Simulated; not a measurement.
# Calculated 43Ca NMR of the central transition for Ca3P2O8

Cell: a COD entry, ions relaxed with PBE at fixed cell.

Space group R-3m:H (No. 166); a = 5.2487, c = 18.6735 Å, γ = 120.00°.

| site | Wyckoff | site symmetry | x | y | z |
| --- | --- | --- | --- | --- | --- |
| Ca1 | 3a | -3m | 0.0000 | 0.0000 | 0.0000 |
| Ca2 | 6c | 3m | 0.0000 | 0.0000 | 0.2033 |
| P | 6c | 3m | 0.0000 | 0.0000 | 0.4050 |
| O6 | 6c | 3m | 0.0000 | 0.0000 | 0.3229 |
| O8 | 18h | .m | 0.8387 | 0.1613 | 0.4331 |

One atom of each set is listed; the run and its k-mesh use a cell of 13 atoms with edges of 6.92, 6.92, 6.92 Å.

Level of theory: DFT, PBE, plane waves and PAW, scalar-relativistic, 420 eV cutoff, Γ-centred 5×5×5 k-points, Fermi–Dirac smearing 0.02 eV.

43Ca has I = 7/2 and Q = -40.80 mb (Pyykkö 2018); at 28.2 T its Larmor frequency is ν₀ = 80.9 MHz. Only the quadrupole interaction is simulated: positions count from each site's isotropic chemical shift, and J coupling is left out, as are shift anisotropy and dipolar coupling, which fast spinning averages.

**Question.** Give C_Q, η, the quadrupolar product P_Q = |C_Q|(1 + η²/3)^½, the second-order isotropic shift and the breadth of the pattern (fast magic-angle spinning) for each Ca site.

**Answer.** 

| site | first shell | C_Q (MHz) | η | P_Q (MHz) | δ_QIS (ppm) | breadth (kHz) |
| --- | --- | --- | --- | --- | --- | --- |
| Ca1 | 6 O at 2.43 Å | 4.73 | 0.00 | 4.73 | -8.73 | 1.51 |
| Ca2 | 10 O at 2.23–2.69 Å | 3.87 | 0.00 | 3.87 | -5.84 | 1.01 |

δ_QIS = −(ν_Q²/30ν₀²)[I(I+1) − 3/4](1 + η²/3) × 10⁶ ppm with ν_Q = 3|C_Q|/[2I(2I−1)]; it falls as 1/B₀² in ppm, and the breadth as 1/B₀ in kHz.

An axis of threefold or higher order runs through Ca1 and Ca2, so V_zz lies along it and η is zero.

Run time: the run behind this (13 atoms in its input) took 23 s (wall time) on one thread of Intel Xeon Platinum 8488C (Sapphire Rapids). Launch command: `dft run input.yaml --threads 1 --pin off --max-ram 2560MiB --backend cpu --events-out ev --progress --plain --runs-dir out`. The host was shared, so the time is rough. The program was a development build.
